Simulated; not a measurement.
## NaCN (Imm2), an elastic constant from a strain scan

The calculation used an electronic-structure code, DFT PBE, scalar-relativistic, plane waves, PAW. Cutoff 420 eV, Γ-centred 8×8×8 k-points, Gaussian smearing of 0.05 eV. No spin polarisation. Energies are free energies at this smearing, counted from the undisturbed cell; pressure is positive in compression.

Reference structure (as given, not relaxed at this level; it stands at 0.0 GPa, and it needn't be the usual structure):

```
Na C N
1.0
    -1.84283    2.80521    2.41487
     1.84283   -2.80521    2.41487
     1.84283    2.80521   -2.41487
Na C N
1 1 1
Cartesian
  0.0000 0.0000 0.0551
  0.0000 2.8052 0.5609
  1.8428 0.0000 1.7988
```

The cell is strained by ε times the Voigt pattern (0, 0, 1, 0, 0, 0) (xx, yy, zz, yz, xz, xy; engineering shear) with fractional coordinates fixed. The cell holds 3 atoms in V0 = 49.93 Å³. The stress column is τ = (1/V0) dE/dε, got from the stress tensor σ (compression positive) at each point as −det(1 + εP) σ : P(1 + εP)⁻¹, with P the pattern as a tensor.

```csv
ε,ΔE (meV/atom),τ (GPa)
-0.1000,337.524,-73.877
-0.0750,177.371,-50.157
-0.0500,73.647,-30.299
-0.0250,17.144,-13.715
0.0000,0.000,0.086
0.0250,15.538,11.506
0.0500,58.006,20.887
0.0750,122.518,28.519
0.0875,161.708,31.759
0.1000,?,?
```

**Question.** Which combination of elastic constants does this scan measure, and how large is it?

**Answer.** For small ε, τ = τ0 + Kε with K = pᵀCp, which for this pattern is C33 in the Cartesian frame shown. The parabola through τ at ε = -0.0250, 0 and 0.0250 has slope K = 504 GPa at zero. The energies per cell, E = NΔE, of the same two points give K = 2[E(ε₊)/ε₊ − E(ε₋)/ε₋]/[(ε₊ − ε₋)V0] = 503 GPa, in agreement. These are clamped-ion values.

**Question.** Predict the withheld row at ε = 0.1000 from the harmonic law, and compare.

**Answer.** ΔE = V0(τ0 ε + Kε²/2)/N = 262.916 meV/atom and τ = 50.53 GPa. The calculation gives 204.857 meV/atom and 34.65 GPa: the energy lies 22 % below the harmonic value, as bonds soften when stretched.

Forces appear on the atoms along this scan, and letting them relax would lower the energy and soften the response.

Time and hardware: 10 of the runs behind this (PBE single point; inputs of 3 atoms) needed 1.3 to 1.8 s of wall time each (median 1.4 s), on one thread (processor not recorded). The program was a development build.
